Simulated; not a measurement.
MnRh:

```xyz
2
Lattice="3.0440 0.0000 0.0000 0.0000 3.0440 0.0000 0.0000 0.0000 3.0440" Properties=species:S:1:pos:R:3 pbc="T T T"
Rh    1.5220    1.5220    1.5220
Mn    0.0000    0.0000    0.0000
```

Alike in all runs: program unnamed; functional PBEsol; potentials or basis built-in PAW; cutoff 420 eV (not typed: the program's choice for these potentials); k mesh 9 × 9 × 9; occupations fermi-dirac, width 0.05 eV.

Starts and where they ended:

| start | free energy over the lowest (meV/atom) | net moment (μB) | site or absolute moments (μB) | gap |
| --- | --- | --- | --- | --- |
| no spin polarisation | 604.1 | - | - | none (metal or under the smearing width) |
| collinear spin, random start of up to 1.83 μB | 0.0 | -4.08 | Rh -0.51; Mn -3.46 | none (metal or under the smearing width) |
| collinear spin, ferromagnetic start of up to 5.5 μB | 0.0 | 4.08 | Rh +0.51; Mn +3.46 | none (metal or under the smearing width) |
| collinear spin, ferrimagnetic start of up to 2 μB | 0.0 | -4.08 | Rh -0.51; Mn -3.46 | none (metal or under the smearing width) |
| collinear spin, antiferromagnetic start of up to 4 μB | 0.0 | -4.08 | Rh -0.51; Mn -3.46 | none (metal or under the smearing width) |
| collinear spin, ferromagnetic start of up to 4 μB | 0.0 | 4.08 | Rh +0.51; Mn +3.46 | none (metal or under the smearing width) |

Allowing spin polarisation gains 604 meV/atom. A still lower state may exist.

Caveats: the starting moments weren't kept (some runs).

Run times: 6 timed runs behind this (PBEsol single point; inputs of 2 atoms) needed 0.81 to 2.9 s of wall time each (median 2.5 s), on 2 threads of Arm Neoverse V2. Launch command: `dft run input.yaml --threads 2 --pin off --max-ram 5632MiB --backend cpu --events-out ev --progress --plain --runs-dir out`. The hosts were shared with other jobs. The program was a development build.
